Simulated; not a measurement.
## Point defect: Cr on a Ru site in P₂Ru

The calculation used DFT PBE, scalar-relativistic, plane waves, PAW. Settings: 420 eV cutoff, 3×3×3 k-mesh, Gaussian smearing of 0.01 eV, collinear spin.

Host crystal, relaxed:

```
CELL_PARAMETERS angstrom
5.14091 0.00000 0.00000
0.00000 5.92178 0.00000
0.00000 0.00000 2.89962
ATOMIC_POSITIONS crystal
P 0.33766 0.87256 0.50000
P 0.66234 0.12744 0.50000
P 0.16234 0.37256 0.00000
P 0.83766 0.62744 0.00000
Ru 0.50000 0.50000 0.50000
Ru 0.00000 0.00000 0.00000
```

Supercell of 48 atoms, rows in host cell vectors: -1 1 2; -1 -1 -2; 1 -1 2. Atoms relax at the host's cell, keeping the symmetry that the supercell leaves at the site. The cell is small, so energies carry finite-size errors of tenths of an eV. The host's Kohn–Sham gap is 0.49 eV. Atoms are taken from and returned to the elements' standard states. Charged cells are corrected for image charges with the computed static dielectric tensor (mean 32.1) and aligned with the host's potential at far atoms (alignment terms reach 0.18 eV). No band-filling term is added, and the Fermi level counts from the host's valence band top.

Defect: Cr on a Ru site at (0.500, 0.500, 0.500) of the host cell.

Question: What is the formation energy of the neutral defect?

Answer: 0.87 eV.

Question: Does the neutral defect carry a moment, and how do its surroundings relax?

Answer: It changes the cell's moment by 2.00 μB. The nearest neighbours before are 2 P at 2.36 Å, 4 P at 2.38 Å; after relaxation the atoms near the site are 4 P at 2.36 Å, 2 P at 2.40 Å, 2 Ru at 2.90 Å; the largest move is 0.05 Å.

Question: Charges +1, 0 were computed. Which is stable where in the gap?

Answer: Among the charges computed the stable one is 0 at the valence band top and stays so across the gap. In charge +1 the extra carrier would gain by moving to a band edge of the host, so it isn't bound in the gap. In charge +1 the cell has partly filled bands: a level of the defect may be part filled, the carrier may sit in the host's bands, or levels may cross between the k points, so transitions that involve it are doubtful. Levels between neighbouring charges: (+1/0) -0.20 eV.

Cost: 6 of the runs behind this (inputs of 2 to 48 atoms) took 5.1 s to 5.5 min of wall time each (median 54 s), on 1 to 4 threads of Arm Neoverse N1 or Intel Xeon 6975P-C (Granite Rapids), where recorded. For example: PBE single point, 91 s on 4 threads; PBE relaxation (2 runs), 3 to 5.5 min each on 4 threads. Launch command of the longest: `dft run input.yaml --threads 4 --pin off --max-ram 6144MiB --backend cpu --events-out ev --progress --plain --runs-dir out`. Each time covers all that its run computed. Some machines were shared, and the program was a development build.
